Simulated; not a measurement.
Write the native input for the program that does the following.

```yaml
Task: band structure
Functional: r2SCAN
Potentials_or_basis: all-electron LAPW, scalar-relativistic
Cutoff: 265 eV (chosen from the basis error)
Basis_error_allowed: 0.002 eV/atom
k_mesh: 10 × 10 × 10
Occupations: fermi-dirac, width 0.05 eV
Spin: no spin polarisation
```

Crystal: WS2.

```
W S
1.0
     1.57900    0.91164    6.16333
    -1.57900    0.91164    6.16333
     0.00000   -1.82327    6.16333
W S
1 2
Direct
  0.00000 0.00000 0.00000
  0.58100 0.58100 0.58100
  0.75030 0.75030 0.75030
```

Measurements of this composition are mostly on another form, of space group No. 194.

One way to write it, as run:

input.yaml

```yaml
crystal:
  lattice:
    - [1.579, 0.9116360751, 6.1633333333]
    - [-1.579, 0.9116360751, 6.1633333333]
    - [0.0, -1.8232721501, 6.1633333333]
  atoms:
    - { symbol: W, position: [0.0, 0.0, 0.0] }
    - { symbol: S, position: [0.581, 0.581, 0.581] }
    - { symbol: S, position: [0.7503, 0.7503, 0.7503] }
kpoints:
  mp_grid: { grid: [10, 10, 10] }
  band_path:
    path:
      - [0.0, 0.0, 0.0]
      - [0.5, 0.0, 0.0]
      - [0.5, 0.1812521368, -0.1812521368]
    npoints: 6
scf:
  occupations: { method: fermi_dirac, width: 0.05 }
hamiltonian:
  xc: r2scan
  pseudopotentials: { kind: all_electron, lapw: { basis_error: 0.002 } }
output:
  forces: true
  stress: true
  eigenvalues: true
```

Potentials or basis: all-electron LAPW, scalar-relativistic.

Run with:

```bash
$ dft run input.yaml --threads 2 --pin off --max-ram 8192MiB --backend cpu --events-out ev --progress --plain --runs-dir out
```

Results of the run:

```yaml
Pressure: 2.6 GPa
Largest_force: 0.621 eV/Å
Band_gap_on_the_k_mesh: 1.18 eV, indirect (least direct gap 2.37 eV)
Band_gap_along_the_path: 2.09 eV, direct
```

Caveat: spin-orbit coupling is left out, which moves the levels of the heavy elements.

Run time: 98 s on 2 threads of Intel(R) Xeon(R) Processor @ 2.50GHz (Skylake/Cascade Lake), with other jobs on the host, peak memory 0.68 GiB.
